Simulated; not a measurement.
RbFe2As2:

```
Rb As Fe
1.0
    -1.81906    1.81906    7.71132
     1.81906   -1.81906    7.71132
     1.81906    1.81906   -7.71132
Rb As Fe
1 2 2
Direct
  0.00000 0.00000 0.00000
  0.65047 0.65047 0.00000
  0.34953 0.34953 0.00000
  0.25000 0.75000 0.50000
  0.75000 0.25000 0.50000
```

The cell is a database's computed one.

| Quantity | Value |
| --- | --- |
| Program | unnamed code |
| Task | relaxation of cell and atoms |
| Functional | PBEsol |
| Potentials or basis | built-in PAW |
| Cutoff | 420 eV (not typed: the program's choice for these potentials) |
| k mesh | 10 × 10 × 10 |
| Occupations | fermi-dirac, width 0.05 eV |
| Spin | collinear spin, ferromagnetic start |
| Starting moments | [0.0, 0.0, 0.0, 3.0, 3.0] μB |

At the start: volume 20.41 Å³/atom.

Question: How do energy, volume and symmetry change on relaxing?

Answer: It ends after 8 steps and the volume is 19.73 Å³/atom (-3.3 %); space group I4/mmm (No. 139, to 0.05 Å); moment 1.46 μB per cell.

Step by step:
| step | energy change (eV) | largest force (eV/Å) | volume (Å³) |
| --- | --- | --- | --- |
| 1 | 0.0000 | 0.9292 | 102.07 |
| 2 | -0.0930 | 0.5888 | 99.68 |
| 3 | -0.1374 | 0.2851 | 97.42 |
| 4 | -0.1471 | 0.0305 | 98.55 |
| 5 | -0.1477 | 0.0065 | 98.60 |
| 6 | -0.1473 | 0.0066 | 98.60 |
| 7 | -0.1474 | 0.0030 | 98.66 |
| 8 | -0.1474 | 0.0030 | 98.66 |

Final structure:
```yaml
crystal:
  lattice:
    - [-1.84245, 1.84245, 7.26564]
    - [1.84245, -1.84245, 7.26564]
    - [1.84245, 1.84245, -7.26564]
  atoms:
    - { symbol: Rb, position: [0.00000, 0.00000, 0.00000] }
    - { symbol: As, position: [0.65423, 0.65423, 0.00000] }
    - { symbol: As, position: [0.34577, 0.34577, 0.00000] }
    - { symbol: Fe, position: [0.25000, 0.75000, 0.50000] }
    - { symbol: Fe, position: [0.75000, 0.25000, 0.50000] }
```

Caveat: the plane-wave basis is chosen anew once the cell has moved, so the energies of steps on either side of that aren't comparable; only a ferromagnetic start was run, and an antiferromagnetic order may lie lower in energy; the PAW data sets come from PBE, with cores solved anew for the run's functional, which leaves a small shift of forces and pressure.

Time and hardware: a run of the PBEsol cell relaxation behind this (5 atoms in its input) took 8.2 min on one thread of Intel Xeon at 2.3 GHz, with a peak memory of 0.96 GiB. Command: `dft run input.yaml --threads 1 --pin off --max-ram 3584MiB --backend cpu --events-out ev --progress --plain --runs-dir out`. The host was shared with other jobs. The program was a development build.
